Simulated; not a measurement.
A 13-atom cell of K4V2O7 (C2/m) from a materials database, relaxed with r2SCAN. Space group C2/m (No. 12), monoclinic; a = 10.327 Å, b = 6.198 Å, c = 7.208 Å, β = 102.1° in the conventional setting, 17.35 Å³ an atom. Around K lie 10 O at 2.76–3.32 Å; around K lie 6 O at 2.58–3.03 Å; around K lie 8 O at 2.62–3.10 Å; around V lie 4 O at 1.68–1.81 Å; around O lie 1 V at 1.68 Å and 5 K at 2.62–3.30 Å; around O lie 1 V at 1.68 Å and 5 K at 2.58–3.32 Å; around O lie 2 V at 1.81 Å and 4 K at 3.10–3.11 Å.

```
K V O
1.0
     5.16370   -3.09900    0.00177
     5.16370    3.09900    0.00177
    -1.51711    0.00000    7.04615
K V O
4 2 7
Direct
  0.32351 0.32351 0.30096
  0.67649 0.67649 0.69904
  0.00000 0.00000 0.50000
  0.00000 0.00000 0.00000
  0.36232 0.36232 0.79749
  0.63768 0.63768 0.20251
  0.21394 0.21394 0.85883
  0.15814 0.60196 0.67098
  0.78606 0.78606 0.14117
  0.39804 0.84186 0.32902
  0.60196 0.15814 0.67098
  0.50000 0.50000 0.00000
  0.84186 0.39804 0.32902
```

4 runs of the program on this cell differ in the functional (and in the settings that go with it). Levels are in eV from each run's valence top; v1 is the last filled band, c1 the first empty one.

Run A, mean stress -0.8 GPa (compression positive):
```
point     v4     v3     v2     v1    c1    c2
    Γ  -0.28  -0.23  -0.19   0.00  5.89  5.98
    C  -0.48  -0.41  -0.36  -0.19  5.98  6.13
   Y₂  -0.52  -0.42  -0.32  -0.19  5.84  6.20
   M₂  -0.33  -0.29  -0.25  -0.19  5.92  6.12
```

Run B, mean stress 0.0 GPa (compression positive):
```
point     v4     v3     v2     v1    c1    c2
    Γ  -0.29  -0.23  -0.16   0.00  3.90  3.98
    C  -0.47  -0.41  -0.33  -0.17  3.98  4.12
   Y₂  -0.52  -0.42  -0.29  -0.17  3.87  4.18
   M₂  -0.34  -0.26  -0.22  -0.21  3.94  4.11
```

Run C, mean stress -0.8 GPa (compression positive):
```
point     v4     v3     v2     v1    c1    c2
    Γ  -0.28  -0.23  -0.18   0.00  5.11  5.20
    C  -0.47  -0.40  -0.35  -0.19  5.20  5.35
   Y₂  -0.51  -0.42  -0.32  -0.19  5.07  5.42
   M₂  -0.33  -0.28  -0.24  -0.19  5.14  5.34
```

Run D, mean stress +2.8 GPa (compression positive):
```
point     v4     v3     v2     v1    c1    c2
    Γ  -0.29  -0.23  -0.16   0.00  3.55  3.62
    C  -0.47  -0.41  -0.32  -0.17  3.63  3.77
   Y₂  -0.51  -0.42  -0.29  -0.17  3.50  3.83
   M₂  -0.34  -0.25  -0.22  -0.21  3.58  3.76
```

Question: Match the runs to PBE, r2SCAN, HSE06, PBE0.

Answer: A is PBE0, B is r2SCAN, C is HSE06, D is PBE. In order of the gap: PBE 3.50, r2SCAN 3.87, HSE06 5.07, PBE0 5.84 eV. The stress vanishes for r2SCAN, which relaxed the cell.

The values are computed, spin-unpolarised, and not measurements.

The program warns that its thresholds are loose for a hybrid's stress.

The meshes of the hybrids are coarse, so their gaps aren't converged to the digits shown.

Wall time of the runs with 13 atoms in the input: r2SCAN single point, 4.8 s; PBE band structure, 7.6 s; r2SCAN relaxation, 35 s; HSE06 single point, 53 s; PBE relaxation, 62 s; PBE0 single point, 1.7 min. They ran on one NVIDIA H100 GPU, with 2 threads of AMD EPYC 7R13 (Zen 3). Each time covers all that its run computed. The hosts were shared, so the times are rough. The program was a development build.
